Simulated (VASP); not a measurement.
## YbAl3 under changes of volume

One of the cells (20.163 Å³/atom); the others are scaled copies at fixed shape and fractional positions:

```xyz
4
Lattice="4.3205 0.0000 0.0000 0.0000 4.3205 0.0000 0.0000 0.0000 4.3205" Properties=species:S:1:pos:R:3 pbc="T T T"
Yb    0.0000    0.0000    0.0000
Al    2.1603    0.0000    2.1603
Al    2.1603    2.1603    0.0000
Al    0.0000    2.1603    2.1603
```

The cell comes from a database or a generator and needn't be the stable form of this composition.

```yaml
Program: VASP 6.6.1
Functional: PBE
Potentials_or_basis: VASP PAW PBE potentials, release 64 (Yb, Al)
Cutoff: 520 eV
k_mesh: 6 × 6 × 6
Occupations: fermi-dirac, width 0.05 eV
Spin: collinear spin, ferromagnetic start
Starting_moments: "[1.0, 0.0, 0.0, 0.0] μB"
```

```csv
volume (Å³/atom),energy over the lowest point (meV/atom),pressure (GPa)
18.581,1.32,1.3
18.977,0.00,-0.1
19.372,2.23,-1.6
20.163,?,?
20.558,26.63,-4.9
20.953,39.63,-5.1
```

What does the run at 20.163 Å³/atom give?

Energy over the lowest point 15.87 meV/atom; pressure -4.0 GPa.

Worked out: A Birch-Murnaghan fit of order 3 (a polynomial in V^(-2/3)) to the other rows has its minimum at 18.92 Å³/atom with B0 = V·E''(V) = 70 GPa and B' = 4.5. It gives 15.88 meV/atom at 20.163 Å³/atom, against the run's 15.87, and -dE/dV = -3.9 GPa, against -4.0.

Energies are extrapolated to zero smearing.

Caveats: without U or exact exchange the f levels are misplaced, which can close gaps and shift moments and volumes.

Run times: 6 timed runs behind this (PBE equation of state; inputs of 4 atoms) took 3.1 to 6.9 min of wall time each (median 4.6 min), on one MPI rank of Intel Xeon Platinum 8259CL (Skylake/Cascade Lake). Launch command: `mpirun -np 1 vasp_std > vasp.out`. The hosts were shared, so the times are rough.
